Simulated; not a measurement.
The following input was run with an electronic-structure code.

```yaml
crystal:
  lattice:
    - [4.0557218394, 0.0, 0.0]
    - [2.0103045806, 5.9866617049, 0.0]
    - [2.0213045388, 2.0893196188, 5.616871013]
  atoms:
    - { symbol: Al, position: [0.5, 0.5, 0.5] }
    - { symbol: Al, position: [0.84514971, 0.46048356, 0.84957741] }
    - { symbol: Al, position: [0.15485029, 0.53951644, 0.15042259] }
    - { symbol: Al, position: [0.62316791, 0.99377092, 0.76059171] }
    - { symbol: Al, position: [0.37683209, 0.00622908, 0.23940829] }
    - { symbol: Cu, position: [0.0, 0.0, 0.0] }
    - { symbol: Cu, position: [0.73969721, 0.24150696, 0.27583163] }
    - { symbol: Cu, position: [0.26030279, 0.75849304, 0.72416837] }
    - { symbol: Cu, position: [0.89095358, 0.77254544, 0.44562536] }
    - { symbol: Cu, position: [0.10904642, 0.22745456, 0.55437464] }
basis:
  ecutwfc: 420
kpoints:
  mp_grid: { grid: [10, 6, 6] }
hamiltonian:
  xc: pbe
scf:
  occupations: { method: gaussian, width: 0.1 }
output:
  forces: true
  stress: true
  eigenvalues: true
  write_density: true
  write_potential: true
  elf: true
  volumetric_format: npy
relax:
  adjacent_minimum: "off"
  f_tol: 0.01
  max_steps: 80
  cell: { stress_tol: 0.05 }
```

Launched with
```bash
dft run input.yaml --threads 2 --pin off --max-ram 5120MiB --backend cpu --events-out ev --progress --plain --runs-dir out
```

All numbers below come from DFT PBE, scalar-relativistic, plane waves, PAW.

From the run's log, abridged:

```
Pseudopotentials: kind: paw
Pseudopotential: Al, paw, valence charge 3, recommended cutoff 420 eV (normal)
Pseudopotential: Cu, paw, valence charge 19, recommended cutoff 420 eV (normal)
Functional definition: PBE
Crystal: 10 atoms, lattice volume = 136.379 Å³
Basis set: ecut = 420 eV, 2685 PW (Γ), exchange–correlation on 60×90×90 points (8 copies of the dense FFT grid, shifted against one another)
Bands: 66, of which v1, the nominal top of the filled ones, is band 55 counted from 1 (54 counted from 0)
Symmetry: 2 space group operations
Space group: P-1 (ITA 2), of the structure as read, at distance tolerance 5.1e-5 Å
k-points: 184 of 360
Initial density: superposition of atomic densities (neutral atoms: chi_scale 0, normalization atom), corrected by the library's trained network
Initial wavefunctions: pseudopotential atomic-orbital guess
Functional: x = pbe(κ = 0.804, μ = 0.21951497), c = pbe(β = 0.06672455)
SCF iter   1: F=—  HF=-35815.536648 eV  |F-HF|=—  |Δ(HF+E_count)|=         —  Δρ=3.51e-3  dr2=1.38e-2  ethr=1.77e-3  ⟨swp⟩=6.7  Hψ=48437  notcnv=0  defer=167
SCF iter   2: F=—  HF=-35815.535830 eV  |F-HF|=—  |Δ(HF+E_count)|=   8.17e-4  Δρ=1.28e-3  dr2=3.07e-3  ethr=1.26e-5  ⟨swp⟩=2.0  Hψ=19479  notcnv=0  defer=214
SCF iter   3: F=—  HF=-35815.535533 eV  |F-HF|=—  |Δ(HF+E_count)|=   2.97e-4  Δρ=8.64e-4  dr2=1.66e-3  ethr=2.79e-6  ⟨swp⟩=2.1  Hψ=15005  notcnv=0  defer=214
SCF iter   4: F=—  HF=-35815.535290 eV  |F-HF|=—  |Δ(HF+E_count)|=   2.43e-4  Δρ=1.97e-4  dr2=1.79e-4  ethr=1.51e-6  ⟨swp⟩=2.4  Hψ=16643  notcnv=0  defer=214
SCF iter   5: F=—  HF=-35815.535270 eV  |F-HF|=—  |Δ(HF+E_count)|=   1.94e-5  Δρ=2.98e-4  dr2=8.49e-5  ethr=1.63e-7  ⟨swp⟩=2.0  Hψ=17124  notcnv=0  defer=214
SCF iter   6: F=—  HF=-35815.535236 eV  |F-HF|=—  |Δ(HF+E_count)|=   3.42e-5  Δρ=1.06e-4  dr2=1.05e-5  ethr=7.72e-8  ⟨swp⟩=2.0  Hψ=17213  notcnv=0  defer=214
SCF iter   7: F=—  HF=-35815.535235 eV  |F-HF|=—  |Δ(HF+E_count)|=   8.73e-7  Δρ=2.37e-5  dr2=9.74e-7  ethr=9.56e-9  ⟨swp⟩=2.0  Hψ=16741  notcnv=0  defer=214
SCF iter   8: F=—  HF=-35815.535235 eV  |F-HF|=—  |Δ(HF+E_count)|=   5.07e-8  Δρ=7.64e-6  dr2=7.51e-8  ethr=9.09e-11  ⟨swp⟩=11.0  Hψ=87696  notcnv=0
SCF iter   9: F=-35815.535235 eV  HF=-35815.535235 eV  |F-HF|=5.18e-8  |Δ(HF+E_count)|=   8.62e-9  Δρ=7.09e-6  dr2=4.06e-8  ethr=6.82e-11  ⟨swp⟩=7.0  Hψ=69483  notcnv=0
SCF 1 converged in 9 iterations: F = -35815.535235 eV  dr2 = 4.06e-8
relax step   1: F+E_penalty+E_count = -35815.53523515 eV  Δ(F+E_penalty+E_count) = +0.000e0 eV  max|allowed force component| = 7.890e-2 eV/Å  Δτ_max = 0.0000 Å  P = +4.196 GPa  Ω = 136.379 Å³  (9 SCF iters, dr2 threshold 1.00e-7 eV, accepted)
Crystal: 10 atoms, lattice volume = 139.333 Å³
Basis set: ecut = 420 eV, 2747 PW (Γ), exchange–correlation on 60×90×90 points (8 copies of the dense FFT grid, shifted against one another)
Initial density: handed on by an earlier stage of this run
Initial wavefunctions: those handed on with the density
SCF iter   1: F=—  HF=-35815.600933 eV  |F-HF|=—  |Δ(HF+E_count)|=         —  Δρ=8.56e-3  dr2=7.85e-2  ethr=7.06e-5  ⟨swp⟩=1.6  Hψ=51117  notcnv=0
SCF iter   2: F=—  HF=-35815.588979 eV  |F-HF|=—  |Δ(HF+E_count)|=   1.20e-2  Δρ=1.28e-3  dr2=3.13e-3  ethr=7.06e-5  ⟨swp⟩=2.0  Hψ=17314  notcnv=0
SCF iter   3: F=—  HF=-35815.587156 eV  |F-HF|=—  |Δ(HF+E_count)|=   1.82e-3  Δρ=1.25e-3  dr2=2.88e-3  ethr=2.84e-6  ⟨swp⟩=2.0  Hψ=17773  notcnv=0
SCF iter   4: F=—  HF=-35815.586654 eV  |F-HF|=—  |Δ(HF+E_count)|=   5.02e-4  Δρ=2.96e-4  dr2=1.04e-4  ethr=2.62e-6  ⟨swp⟩=2.2  Hψ=16129  notcnv=0
SCF iter   5: F=—  HF=-35815.586714 eV  |F-HF|=—  |Δ(HF+E_count)|=   6.05e-5  Δρ=4.09e-5  dr2=4.73e-6  ethr=9.46e-8  ⟨swp⟩=2.0  Hψ=18173  notcnv=0
SCF iter   6: F=—  HF=-35815.586715 eV  |F-HF|=—  |Δ(HF+E_count)|=   4.85e-7  Δρ=3.15e-5  dr2=1.41e-6  ethr=9.09e-10  ⟨swp⟩=10.8  Hψ=103744  notcnv=0
SCF iter   7: F=-35815.586714 eV  HF=-35815.586715 eV  |F-HF|=4.68e-7  |Δ(HF+E_count)|=   1.57e-7  Δρ=1.94e-5  dr2=3.66e-7  ethr=9.09e-10  ⟨swp⟩=9.0  Hψ=82422  notcnv=0
SCF 2 converged in 7 iterations: F = -35815.586714 eV  dr2 = 3.66e-7
  Residual-converged pass: ⟨swp⟩=1.0  Hψ=12883  notcnv=0  max |occ|·‖R‖ = 7.0e-9 eV (tolerance 1.0e-8 eV) dr2=3.66e-7  dr2_onsite=1.93e-7  max |Δocc| = 4.5e-11
relax step   2: F+E_penalty+E_count = -35815.58671415 eV  Δ(F+E_penalty+E_count) = -5.148e-2 eV  max|allowed force component| = 3.800e-2 eV/Å  Δτ_max = 0.0030 Å  P = +1.458 GPa  Ω = 139.333 Å³  energy of the carried Pulay correction = -1.425e-3 eV  (7 SCF iters, dr2 threshold 1.00e-6 eV, accepted)
Crystal: 10 atoms, lattice volume = 140.952 Å³
Basis set: ecut = 420 eV, 2771 PW (Γ), exchange–correlation on 60×90×90 points (8 copies of the dense FFT grid, shifted against one another)
SCF iter   1: F=—  HF=-35815.598418 eV  |F-HF|=—  |Δ(HF+E_count)|=         —  Δρ=4.64e-3  dr2=2.30e-2  ethr=2.11e-5  ⟨swp⟩=1.0  Hψ=50635  notcnv=0
SCF iter   2: F=—  HF=-35815.594911 eV  |F-HF|=—  |Δ(HF+E_count)|=   3.51e-3  Δρ=7.13e-4  dr2=9.41e-4  ethr=2.09e-5  ⟨swp⟩=2.0  Hψ=16006  notcnv=0
SCF iter   3: F=—  HF=-35815.594377 eV  |F-HF|=—  |Δ(HF+E_count)|=   5.34e-4  Δρ=6.79e-4  dr2=8.23e-4  ethr=8.55e-7  ⟨swp⟩=2.0  Hψ=17897  notcnv=0
SCF iter   4: F=—  HF=-35815.594233 eV  |F-HF|=—  |Δ(HF+E_count)|=   1.44e-4  Δρ=1.56e-4  dr2=3.05e-5  ethr=7.48e-7  ⟨swp⟩=2.2  Hψ=16182  notcnv=0
SCF iter   5: F=—  HF=-35815.594256 eV  |F-HF|=—  |Δ(HF+E_count)|=   2.22e-5  Δρ=2.63e-5  dr2=1.37e-6  ethr=2.77e-8  ⟨swp⟩=2.0  Hψ=18173  notcnv=0
SCF iter   6: F=-35815.594255 eV  HF=-35815.594256 eV  |F-HF|=4.80e-7  |Δ(HF+E_count)|=   5.56e-8  Δρ=1.75e-5  dr2=4.67e-7  ethr=9.09e-10  ⟨swp⟩=10.0  Hψ=88905  notcnv=0
SCF 3 converged in 6 iterations: F = -35815.594255 eV  dr2 = 4.67e-7
  Residual-converged pass: ⟨swp⟩=1.0  Hψ=12881  notcnv=0  max |occ|·‖R‖ = 7.0e-9 eV (tolerance 1.0e-8 eV) dr2=4.67e-7  dr2_onsite=1.95e-7  max |Δocc| = 7.6e-11
relax step   3: F+E_penalty+E_count = -35815.59425516 eV  Δ(F+E_penalty+E_count) = -7.541e-3 eV  max|allowed force component| = 1.030e-2 eV/Å  Δτ_max = 0.0047 Å  P = +0.079 GPa  Ω = 140.952 Å³  energy of the carried Pulay correction = -2.193e-3 eV  (6 SCF iters, dr2 threshold 1.00e-6 eV, accepted)
Crystal: 10 atoms, lattice volume = 141.042 Å³
Basis set: ecut = 420 eV, 2773 PW (Γ), exchange–correlation on 60×90×90 points (8 copies of the dense FFT grid, shifted against one another)
SCF iter   1: F=—  HF=-35815.594424 eV  |F-HF|=—  |Δ(HF+E_count)|=         —  Δρ=5.33e-4  dr2=2.40e-4  ethr=2.15e-7  ⟨swp⟩=2.8  Hψ=49971  notcnv=0
SCF iter   2: F=—  HF=-35815.594367 eV  |F-HF|=—  |Δ(HF+E_count)|=   5.69e-5  Δρ=2.55e-4  dr2=5.74e-5  ethr=2.15e-7  ⟨swp⟩=2.0  Hψ=21283  notcnv=0
SCF iter   3: F=—  HF=-35815.594344 eV  |F-HF|=—  |Δ(HF+E_count)|=   2.34e-5  Δρ=1.33e-4  dr2=1.74e-5  ethr=5.22e-8  ⟨swp⟩=2.0  Hψ=21217  notcnv=0
SCF iter   4: F=—  HF=-35815.594332 eV  |F-HF|=—  |Δ(HF+E_count)|=   1.18e-5  Δρ=2.46e-5  dr2=9.36e-7  ethr=1.59e-8  ⟨swp⟩=2.0  Hψ=17294  notcnv=0
SCF iter   5: F=—  HF=-35815.594332 eV  |F-HF|=—  |Δ(HF+E_count)|=   3.78e-8  Δρ=4.34e-6  dr2=5.71e-8  ethr=8.51e-10  ⟨swp⟩=2.2  Hψ=16935  notcnv=0
SCF iter   6: F=-35815.594332 eV  HF=-35815.594332 eV  |F-HF|=7.00e-9  |Δ(HF+E_count)|=   1.59e-9  Δρ=1.91e-6  dr2=9.77e-9  ethr=2.89e-11  ⟨swp⟩=7.5  Hψ=70696  notcnv=0
SCF 4 converged in 6 iterations: F = -35815.594332 eV  dr2 = 9.77e-9
relax step   4: F+E_penalty+E_count = -35815.59433197 eV  Δ(F+E_penalty+E_count) = -7.681e-5 eV  max|allowed force component| = 3.088e-3 eV/Å  Δτ_max = 0.0038 Å  P = +0.001 GPa  Ω = 141.042 Å³  energy of the carried Pulay correction = -2.235e-3 eV  (6 SCF iters, dr2 threshold 3.18e-8 eV, accepted)
Initial wavefunctions: pseudopotential atomic-orbital guess (no wavefunctions were taken with the density)
SCF iter   1: F=—  HF=-35815.595275 eV  |F-HF|=—  |Δ(HF+E_count)|=         —  Δρ=5.52e-4  dr2=9.37e-6  ethr=2.31e-7  ⟨swp⟩=3.0  Hψ=75895  notcnv=0
SCF iter   2: F=—  HF=-35815.596268 eV  |F-HF|=—  |Δ(HF+E_count)|=   9.94e-4  Δρ=2.80e-4  dr2=2.76e-6  ethr=8.52e-9  ⟨swp⟩=1.7  Hψ=12585  notcnv=0
SCF iter   3: F=—  HF=-35815.596610 eV  |F-HF|=—  |Δ(HF+E_count)|=   3.42e-4  Δρ=3.01e-5  dr2=3.61e-7  ethr=2.51e-9  ⟨swp⟩=2.8  Hψ=19043  notcnv=0
SCF iter   4: F=—  HF=-35815.596612 eV  |F-HF|=—  |Δ(HF+E_count)|=   1.43e-6  Δρ=2.87e-6  dr2=7.19e-9  ethr=3.28e-10  ⟨swp⟩=2.0  Hψ=17930  notcnv=0
SCF iter   5: F=—  HF=-35815.596612 eV  |F-HF|=—  |Δ(HF+E_count)|=   1.26e-8  Δρ=7.50e-7  dr2=6.41e-10  ethr=6.54e-12  ⟨swp⟩=2.0  Hψ=17168  notcnv=0
SCF iter   6: F=—  HF=-35815.596612 eV  |F-HF|=—  |Δ(HF+E_count)|=  2.04e-10  Δρ=5.84e-7  dr2=4.30e-10  ethr=1.00e-12  ⟨swp⟩=7.0  Hψ=60216  notcnv=0
SCF iter   7: F=—  HF=-35815.596612 eV  |F-HF|=—  |Δ(HF+E_count)|=  8.73e-11  Δρ=3.03e-7  dr2=1.36e-10  ethr=1.00e-12  ⟨swp⟩=1.0  Hψ=12140  notcnv=0
SCF iter   8: F=-35815.596612 eV  HF=-35815.596612 eV  |F-HF|=3.64e-11  |Δ(HF+E_count)|=  1.46e-11  Δρ=1.19e-7  dr2=4.29e-11  ethr=1.00e-12  ⟨swp⟩=5.0  Hψ=48371  notcnv=0
SCF 5 converged in 8 iterations: F = -35815.596612 eV  dr2 = 4.29e-11
SCF converged after 8 iterations
Free energy (F): -35815.596612 eV
Harris-Foulkes:  -35815.596612 eV  (|F-HF|=3.64e-11)
Internal energy: -35815.587215 eV  (E = F + TS)
E sigma→0 (E₀):  -35815.591913 eV
Entropy (-TS):   -0.009397 eV (-0.940 meV/atom)
Fermi energy:    11.936348 eV
--- Per-component energies (eV) ---
  E_band       = -2249.306786
  E_kinetic    = 1615.013725
  E_local      = -28351.203423  (includes V_loc(G=0)·N_el)
  E_nonlocal   = 1979.794098
  E_hartree    = 12741.762793
  E_xc         = -650.703220
  E_vxc        = -728.464087  (∫ρ·V_xc dr)
  E_paw        = -10634.832557  (= ΣΔE_a)
  E_vpaw       = -2247.974731  (= ΣTr[D̂ρ^β])
  E_aug_tail   = 0.001387  (compensation charges beyond the density's cutoff)
  E_ewald      = -12515.420018
  E_smearing   = -0.009397  (= −TS)
--- Forces (eV/Å), atoms counted from 1 ---
  atom   1  Al     0.00000000     0.00000000     0.00000000
  atom   2  Al    -0.00050626    -0.00062568     0.00012964
  atom   3  Al     0.00050626     0.00062568    -0.00012964
  atom   4  Al    -0.00019491     0.00167053     0.00076336
  atom   5  Al     0.00019491    -0.00167053    -0.00076336
  atom   6  Cu     0.00000000     0.00000000     0.00000000
  atom   7  Cu    -0.00272919     0.00109232     0.00078810
  atom   8  Cu     0.00272919    -0.00109232    -0.00078810
  atom   9  Cu     0.00308468    -0.00023796    -0.00048953
  atom  10  Cu    -0.00308468     0.00023796     0.00048953
--- Stress (GPa, compression-positive) ---
        0.009684       0.009266      -0.008202
        0.009266       0.003391       0.010644
       -0.008202       0.010644       0.008677
  P = ⅓ Tr σ = 0.0073 GPa (0.073 kbar)
--- Band table (eV; the first three rows and the last of 184) ---
  k-point 0: bands = ["-101.8197", "-101.8196", "-101.7346", "-101.7345", "-101.6774", "-59.2069", "-59.2055", "-59.1723", "-59.1717", "-59.1559", "-59.1555", "-59.1209", "-59.1202", "-59.0960", "-59.0933", "-59.0889", "-59.0703", "-59.0697", "-59.0174", "-58.9934", "1.1302", "5.1817", "5.2316", "5.4318", "5.5664", "6.3455", "6.4508", "6.9910", "7.0733", "7.2335", "7.2941", "7.3901", "7.4385", "7.4916", "7.6217", "7.7648", "7.8500", "7.8511", "7.9374", "7.9595", "8.1338", "8.1458", "8.2595", "8.3216", "8.3932", "8.4504", "8.6643", "8.7188", "9.0018", "9.1985", "9.3242", "9.6746", "11.4130", "11.6977", "12.8347", "13.0937", "13.1864", "13.8544", "13.9440", "14.0625", "15.0654", "15.6368", "17 ...
  k-point 1: bands = ["-101.8197", "-101.8196", "-101.7346", "-101.7345", "-101.6774", "-59.2070", "-59.2053", "-59.1723", "-59.1717", "-59.1559", "-59.1555", "-59.1209", "-59.1202", "-59.0961", "-59.0931", "-59.0890", "-59.0704", "-59.0695", "-59.0175", "-58.9934", "1.2554", "4.2222", "5.0116", "5.6704", "5.9893", "6.4263", "6.6872", "7.0222", "7.1052", "7.2507", "7.3867", "7.3955", "7.4425", "7.4514", "7.6468", "7.6676", "7.7249", "7.8160", "8.0035", "8.1135", "8.1401", "8.1455", "8.3193", "8.4134", "8.4233", "8.4860", "8.6379", "8.6828", "8.9566", "9.2023", "9.4957", "10.0930", "11.1020", "11.9792", "12.3795", "12.5984", "13.0480", "13.7199", "13.9921", "14.6114", "15.7037", "16.0923", "1 ...
  k-point 2: bands = ["-101.8197", "-101.8196", "-101.7346", "-101.7345", "-101.6774", "-59.2073", "-59.2051", "-59.1723", "-59.1717", "-59.1559", "-59.1555", "-59.1209", "-59.1202", "-59.0963", "-59.0928", "-59.0890", "-59.0706", "-59.0694", "-59.0176", "-58.9933", "1.6190", "3.2125", "4.8021", "5.4641", "6.3693", "6.6851", "6.8127", "7.1113", "7.2379", "7.3548", "7.3821", "7.4128", "7.4266", "7.4749", "7.5373", "7.6398", "7.7199", "7.7821", "8.0326", "8.1165", "8.1813", "8.2904", "8.3560", "8.4436", "8.5766", "8.5817", "8.6212", "8.6253", "8.8709", "9.1761", "10.5315", "10.9067", "10.9422", "11.2228", "11.5637", "12.8708", "13.2571", "13.6674", "13.9563", "14.5148", "15.0691", "15.5408", " ...
  k-point 183: bands = ["-101.8196", "-101.8196", "-101.7346", "-101.7345", "-101.6774", "-59.2077", "-59.2058", "-59.1709", "-59.1709", "-59.1565", "-59.1564", "-59.1213", "-59.1210", "-59.0954", "-59.0929", "-59.0890", "-59.0702", "-59.0692", "-59.0175", "-58.9933", "3.5802", "3.7389", "5.6848", "5.6937", "5.9447", "6.0859", "6.5030", "6.5138", "7.0255", "7.2061", "7.2745", "7.4955", "7.5650", "7.6845", "7.7375", "7.8390", "7.8614", "7.9121", "7.9561", "7.9644", "8.1175", "8.1997", "8.3045", "8.3543", "8.4348", "8.5174", "8.6312", "8.7419", "8.7475", "8.8275", "8.8352", "8.9047", "9.4733", "9.8076", "10.6274", "11.1826", "11.9380", "14.0598", "14.0898", "15.9086", "16.1885", "16.4929", "16 ...
--- Relaxed structure (4 steps of the walk, 4 accepted, 1 SCFs on fresh bases) ---
  F+E_penalty+E_count = -35815.59661156 eV   max|allowed force component| = 3.085e-3 eV/Å   (the final SCF, on the basis selected at the relaxed cell)
  cell:  # Å, volume = 141.0421 Å³
    - [4.10352316, 0.00578191, 0.00316947]
    - [2.04253301, 6.04623256, -0.00149810]
    - [2.05249598, 2.10911146, 5.68791298]
  atoms:
    - { symbol: Al, position: [0.49999999, 0.49999999, 0.49999999] }
    - { symbol: Al, position: [0.84436898, 0.46076426, 0.85036977] }
    - { symbol: Al, position: [0.15563101, 0.53923573, 0.14963022] }
    - { symbol: Al, position: [0.62181818, 0.99474656, 0.76168046] }
    - { symbol: Al, position: [0.37818181, 0.00525343, 0.23831953] }
    - { symbol: Cu, position: [0.0, 0.0, 0.0] }
    - { symbol: Cu, position: [0.74201968, 0.24099161, 0.27522102] }
    - { symbol: Cu, position: [0.25798031, 0.75900838, 0.72477897] }
    - { symbol: Cu, position: [0.89094234, 0.77196006, 0.44613703] }
    - { symbol: Cu, position: [0.10905765, 0.22803993, 0.55386296] }
```

The relaxation met its thresholds.

The run took 2.1 min on 2 threads of AMD EPYC 9R45 96-Core Processor (Zen 5), with other jobs on the host, peak memory 1.3 GiB.